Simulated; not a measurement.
**CoPd: single point with PBEsol**

Crystal: CoPd.

```
Pd Co
1.0
     1.34593    0.77707    4.29392
    -1.34593    0.77707    4.29392
     0.00000   -1.55415    4.29392
Pd Co
1 1
Direct
  0.50000 0.50000 0.50000
  0.00000 0.00000 0.00000
```

The cell comes from a database or a generator and needn't be the stable form of this composition.

| Item | Value |
| --- | --- |
| Program | unnamed code |
| Task | single point |
| Functional | PBEsol |
| Potentials or basis | built-in PAW |
| Cutoff | 420 eV (not typed: the program's choice for these potentials) |
| k mesh | 11 × 11 × 11 |
| Occupations | fermi-dirac, width 0.05 eV |
| Spin | collinear spin, ferromagnetic start |
| Starting moments | [0.0, 2.0] μB |

```yaml
Pressure: -10.1 GPa
Band_gap_on_the_k_mesh: none (metal or under the smearing width)
Net_moment: 2.19 μB per cell
Absolute_moment: 2.39 μB per cell
Site_moments: Pd +0.30; Co +1.98 μB
```

Stress tensor (GPa, compression positive):
```
-10.53   0.00   0.00
  0.00 -10.53   0.00
  0.00   0.00  -9.15
```

Levels at points of the mesh, in eV from the Fermi level:
Spin up:
```tsv
k point	band 16	band 17	band 18	band 19	band 20	band 21	band 22	band 23
(0.00, 0.00, 0.00)	-1.78	-1.78	-0.81	-0.81	0.25	6.27	16.95	18.99
```
Spin down:
| k point | band 12 | band 13 | band 14 | band 15 | band 16 | band 17 | band 18 | band 19 | band 20 | band 21 |
| --- | --- | --- | --- | --- | --- | --- | --- | --- | --- | --- |
| (0.00, 0.00, 0.00) | -3.07 | -1.84 | -1.84 | -1.41 | -0.22 | -0.22 | 0.28 | 0.74 | 0.74 | 6.85 |

Run time: 6.5 s on 2 threads of Intel(R) Xeon(R) Platinum 8488C (Sapphire Rapids), with other jobs on the host, peak memory 0.51 GiB.

Caveat: the PAW data sets come from PBE, with cores solved anew for the run's functional, which leaves a small shift of forces and pressure.
